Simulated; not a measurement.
Co₂Ge: strain energy, fitted

Co₂Ge, P6_3/mmc, a = 3.947 Å, c = 4.932 Å. The structure is a Materials Project entry; whether it is the stable form wasn't checked. The program: PBEsol, PAW, 420 eV, Γ-centred 12×12×8 mesh on 6 atoms, Gaussian smearing 0.10 eV; no spin polarisation. Series: biaxial strain in the a-b plane, c and atoms relaxed; x is the strain in per cent. y is the free energy over the unstrained cell, V0 = 11.091 Å³/atom.

| x (%) | y (meV/atom) |
| --- | --- |
| -3.0 | ? |
| -2.0 | 16.57 |
| -1.0 | 4.02 |
| 0.0 | 0.00 |
| 1.0 | 3.77 |
| 2.0 | 14.60 |
| 3.0 | 31.81 |

Q: Fit y = c2 x² + c3 x³ to the other rows, turn c2 into a modulus, and predict the missing energy.

A: Least squares on the rows shown. y = 3.8982 x² − 0.12155 x³. In eV per unit strain² c2 is 38.98; M is the biaxial modulus (E = M V0 ε²): 38.98 × 160.2 / (11.091) = 563 GPa. At x = -3.0 the fit asked for gives 38.37 meV/atom. The run gave 38.43 meV/atom, so the fit is 0.06 meV/atom too low, a small miss on the scale of the series.

Spin polarisation was left out, and a magnetic state may lie lower.

Wall-clock times with 6 atoms in the input, where recorded: PBEsol single point, 13 s; PBEsol cell relaxation (6 runs), 25 to 77 s each. They ran on one thread of Intel Xeon 6975P-C (Granite Rapids). The times give a sense of scale, and aren't a controlled comparison. The hosts were shared with other jobs. The program was a development build.
